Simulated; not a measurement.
**GdTiGe: what a change of basis.ecutwfc, scf.max_iter does**

Level of theory: PBEsol, collinear spin, scalar-relativistic; plane waves to 420 eV (PAW set soft_2), k-mesh 4×4×4. These are the settings of the reference run.

Cell:

```
CELL_PARAMETERS angstrom
4.00366 -4.00366 0.00000
-4.00366 -4.00366 0.00000
-2.00183 2.00183 -7.73962
ATOMIC_POSITIONS crystal
Gd 0.17564 0.50000 0.35129
Gd 0.67564 0.00000 0.35129
Gd 0.32436 0.00000 0.64871
Gd 0.82436 0.50000 0.64871
Ti 0.25000 0.25000 0.00000
Ti 0.75000 0.75000 0.00000
Ti 0.75000 0.25000 0.00000
Ti 0.25000 0.75000 0.00000
Ge 0.88022 0.00000 0.76044
Ge 0.38022 0.50000 0.76044
Ge 0.11978 0.00000 0.23956
Ge 0.61978 0.50000 0.23956
```

The reference run of this cell is solved again as a single point with these keys changed:

| key | reference run | changed run |
| --- | --- | --- |
| basis.ecutwfc | 420 | 80 eV |
| scf.max_iter | not typed | 75 |

Question: How far do the results move?

Answer: 

```
                                    quantity  reference run  changed run
energy, changed less reference (meV an atom)              0     393266.5
                              pressure (GPa)           -0.1       -368.4
                        largest force (eV/Å)           0.01         9.01
                        gap on the mesh (eV)           0.00         0.00
                     moment of the cell (μB)          34.34         0.16
```

The energy moves by 393266 meV an atom (4719.20 eV for the cell). It took 27 iterations. The change was made on purpose as a fault (a cutoff far too low); the changed values aren't properties of GdTiGe.

Caveats: the reference run: Gd without a U keeps its half-filled shell, but its 4f levels lie too near the Fermi level; the reference run: open f or d shells may hold a state above the lowest; a single point, atoms not relaxed again; the changed cutoff lies under the advised one, so the shift is an error of the basis.

Of two timed runs behind this (inputs of 12 atoms), the shorter needed 9 s of wall time and the longer 44 s, on 8 threads of Arm Neoverse N1. For example: PBEsol single point, 44 s. Launch command: `dft run input.yaml --threads 8 --pin off --max-ram 14336MiB --backend cpu --events-out ev --progress --plain --runs-dir out`. The hosts were shared with other jobs. The program was a development build.
